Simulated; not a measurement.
# Sensitivity of the gradients in K₂CaC₂O₆ to the input

Cell: a COD entry, taken as it stands.

Space group R-3m:H (No. 166); a = 5.3870, c = 18.1600 Å, γ = 120.00°.

```csv
site,Wyckoff,site symmetry,x,y,z
K,6c,3m,0.0000,0.0000,0.2091
Ca,3a,-3m,0.0000,0.0000,0.0000
C,6c,3m,0.0000,0.0000,0.5894
O,18h,.m,0.1376,0.8624,0.5874
```

One atom of each set is listed; the run and its k-mesh use a cell of 11 atoms with edges of 6.81, 6.81, 6.81 Å.

Reference run. Method: Kohn–Sham DFT, PBE, plane waves and PAW, scalar-relativistic, 420 eV cutoff, Γ-centred 5×5×5 k-points, Fermi–Dirac smearing 0.02 eV.

Problem. The input is changed as follows: `total_charge`: not typed → 1; `kpoints.mp_grid.grid`: [5, 5, 5] → [2, 2, 2]. What happens to V_zz (10²¹ V/m²) and η?

Solution. 

```csv
site,V_zz reference,η reference,V_zz changed,η changed
K,2.21,0.00,1.96,0.00
Ca,-0.029,0.00,-0.051,0.00
C,2.64,0.00,2.60,0.00
O,-11.80,0.99,9.28,0.24
```

The largest change of V_zz along a kept axis is on K, from 2.21 to 1.96. The whole tensor moves most on O, by 6.05 along its most changed direction. In per cent, |V_zz| changes by -11 on K, -2 on C (all sites that start above 2, bar those whose gradient vanishes or changes sign or whose main axis turns by over 40°). On O the largest principal value lies along another axis in the second run, so the two V_zz can't be compared directly. The changed cell holds a charge of +1 on a uniform background, so it isn't the neutral crystal. It has an odd number of electrons and no spin polarisation, so the extra carrier is shared by both spins and spread out, where a real one carries spin and can localise. The gap no longer holds the Fermi energy in the changed run, so its gradients also hang on the k-mesh and the smearing. SCF iterations: 6 and 8. In the changed run the k-mesh is coarser than the standard one, so its values aren't converged ones.

On the reference run: At this cell the principal stresses reach 5 GPa in size with PBE, which can matter for small gradients. The largest force is 0.8 eV/Å, so the atoms aren't at the calculated equilibrium and relaxing them would move these values.

Timing: of two timed runs behind this (inputs of 11 atoms), the shorter needed 5.8 s of wall time and the longer 13 s, on one thread of Arm Neoverse V1. Launch command: `dft run input.yaml --threads 1 --pin off --max-ram 2560MiB --backend cpu --events-out ev --progress --plain --runs-dir out`. The hosts were shared, and the program was a development build.
